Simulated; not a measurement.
**CH₂Cl₂ on several surfaces: where does it stick?**

Plane-wave DFT, PBE+D3(BJ), scalar-relativistic PAW potentials, cutoff 420 eV, no spin-orbit coupling; no spin polarisation. One CH₂Cl₂ on the relaxed slab of each surface, relaxed from 2 to 3 starts; the lowest end is kept. E_ads counts from the clean slab and the free molecule, negative is bound, no zero-point or thermal terms.

```csv
surface,area per molecule (Å²),slab thickness (Å)
"MoS₂ (R3m)(001), top plane S",34,3.1
"W (Im-3m)(110), top plane W",28,4.5
"Nb (Im-3m)(100), top plane Nb",43,4.9
"Cu (Fm-3m)(100), top plane Cu",25,5.3
```

Task: Order the surfaces by binding, and say what becomes of the molecule.

Result:
| surface | E_ads (eV) | ends as | lowest atom over the slab (Å) |
| --- | --- | --- | --- |
| Nb (Im-3m)(100), top plane Nb | -7.82 | Cl + Cl + H₂C | 0.55 |
| W (Im-3m)(110), top plane W | -0.99 | one piece | 2.07 |
| Cu (Fm-3m)(100), top plane Cu | -0.66 | one piece | 2.21 |
| MoS₂ (R3m)(001), top plane S | -0.44 | one piece | 2.35 |

Task: What does that mean for selective growth or etching at 600 K?

Result: Where it stays in one piece the residence time is τ = 10⁻¹³ s × exp(−E_ads/k_BT): W (Im-3m)(110), top plane W 10^-5 s, Cu (Fm-3m)(100), top plane Cu 10^-7 s, MoS₂ (R3m)(001), top plane S 10^-9 s. Where it came apart without a barrier in the relaxation, the energy is that of a reaction, and the way back is recombination. The spread of 7.38 eV between the strongest and the weakest surface is 143 k_BT, which favours Nb (Im-3m)(100), top plane Nb. Selectivity in a process also hangs on barriers, coverage, defects and the groups that really cover the surface; few starts were tried, so lower ends can exist.

Spin-orbit coupling, left out, matters for the members with heavy elements. Slabs are thin, meshes coarse (errors of a tenth or two of an eV), and their faces ideal or simply closed, not reconstructed as in a reactor.

Cost: about 550 core-minutes for the runs cited, on Arm Neoverse V2, Intel Xeon Platinum 8259CL (Skylake/Cascade Lake), Intel Xeon Platinum 8488C (Sapphire Rapids) (shared hosts).